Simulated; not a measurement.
Runs of the program on InTe. The structure is cubic, space group Fm-3m (No. 225). Conventional cell: a = 6.160 Å, b = 6.160 Å, c = 6.160 Å, α = 90.00°, β = 90.00°, γ = 90.00°. Around Te (site symmetry m-3m) lie 6 In at 3.08 Å. In (site symmetry m-3m) has 6 Te at 3.08 Å as nearest neighbours.

```tsv
task	level	potentials or basis	cell	k mesh	cutoff (eV)	atoms under strain	pressure (GPa)	V0 of scaled cells (Å³/atom)	relaxed volume (Å³/atom)	B0 (GPa)
equation of state	PBEsol+D3(BJ)	built-in PAW	as given	8 × 8 × 8	420	-	-	(a)	-	55
equation of state	LDA	PseudoDojo LDA	as given	8 × 8 × 8	1120	-	-	28.40	-	(b)
relaxation of cell and atoms	BLYP+D4	built-in PAW	relaxed	8 × 8 × 8	420	-	0.0	-	30.85	-
relaxation of cell and atoms	revPBE+D3(BJ)	built-in PAW	relaxed	8 × 8 × 8	420	-	0.0	-	29.22	-
elastic constants	LDA	built-in PAW	as given	6 × 6 × 6	420	relaxed	-1.4	-	-	-
```

Alike in all rows: no spin polarisation; smearing fermi-dirac 0.05 eV.

Question: Fill in the values left out.

Answer: (a) 28.03; (b) 52.

Caveats: the PAW data sets come from PBE, with cores solved anew for the run's functional, which leaves a small shift of forces and pressure (some runs); the plane-wave basis is chosen anew once the cell has moved, so the energies of steps on either side of that aren't comparable (some runs); the elastic tensor has a negative eigenvalue, so either the cell is unstable as it stands or the mesh is too thin (some runs).

Runs at the PBE level aren't shown here.

Wall time of the runs with 2 atoms in the input: revPBE+D3(BJ) cell relaxation, 2.2 s; BLYP+D4 cell relaxation, 5 s; LDA elastic-constant run, 6 s; PBEsol+D3(BJ) equation of state, 9.3 s; LDA equation of state, 23 s. They ran on 2 threads of Arm Neoverse V1. This isn't a like-for-like benchmark. The hosts were shared, and the program was a development build.
